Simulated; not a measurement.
Antisite pairs in Ti3AlN

Level of theory: DFT PBE, scalar-relativistic, plane waves, PAW.

Plane waves to 420 eV, a k mesh through Γ of 6×6×6 on the computed 20-atom cell and Gaussian smearing (0.10 eV); no spin polarisation.

The ordered crystal (Pm-3m, 14.05 Å³/atom, no gap on the mesh), relaxed at this level:

```cif
data_structure
_symmetry_space_group_name_H-M 'Pm-3m'
_symmetry_Int_Tables_number 221
_cell_length_a 4.1267
_cell_length_b 4.1267
_cell_length_c 4.1267
_cell_angle_alpha 90.000
_cell_angle_beta 90.000
_cell_angle_gamma 90.000
_cell_volume 70.27
loop_
_atom_site_label
_atom_site_type_symbol
_atom_site_symmetry_multiplicity
_atom_site_Wyckoff_symbol
_atom_site_fract_x
_atom_site_fract_y
_atom_site_fract_z
_atom_site_occupancy
Ti1 Ti 3 c 0.50000 0.00000 0.50000 1
Al1 Al 1 a 0.00000 0.00000 0.00000 1
N1 N 1 b 0.50000 0.50000 0.50000 1
```

The crystal stands on its own mesh of 10×10×10. The changed cells were relaxed on coarser meshes and computed once more on meshes like the one named, which can leave forces up to 0.25 eV/Å.

In a supercell of 20 atoms, with 4 Al and 12 Ti sites, pairs of Al and Ti were exchanged at random and each cell relaxed without symmetry:

| pairs | E − E(crystal) (eV a cell) | per pair (eV) | gap on mesh (eV) |
| --- | --- | --- | --- |
| 1 | 1.73 | 1.73 | 0.00 |
| 2 | 4.09 | 2.04 | 0.00 |
| 3 | 6.10 | 2.03 | 0.00 |

Q: Estimate the equilibrium share of Ti on Al sites against temperature.

A: For dilute pairs, mass action gives x_A x_B = exp(−ΔE/k_BT) for the shares of wrong atoms on the two sublattices. Equal numbers of wrong atoms make x on the Al sites √(12/4) exp(−ΔE/2k_BT). With ΔE = 1.73 eV from the most dilute cell: 9e-8 at 600 K, 7e-5 at 1000 K, 2e-3 at 1500 K. One per cent is reached near 1950 K, if the crystal still stands there. One draw in a small cell holds the two wrong atoms close to each other and to their images, while the law wants them far apart, so ΔE is uncertain by tenths of an eV, in stiff covalent crystals by an eV or more; vibrations are left out.

Q: Do the pairs interact, and at what temperature would the most disordered cell pay for itself?

A: The cost per pair goes from 1.73 to 2.03 eV, so they raise each other's cost. Choosing 3 of 4 and 3 of 12 sites gives ln Ω = 6.8, so energy and entropy balance at T = ΔE/(k_B ln Ω) = 6.10 eV / (6.8 k_B) ≈ 10400 K; a small cell undercounts Ω and short-range order lowers the energy, while the ordered crystal gains entropy from its own antisites, so this gives only the scale of a transition. It lies above the melting point of any such solid.

Cost: 6 runs of about 67 core-minutes in all (earlier runs that led there not counted), on Arm Neoverse N1 (shared hosts).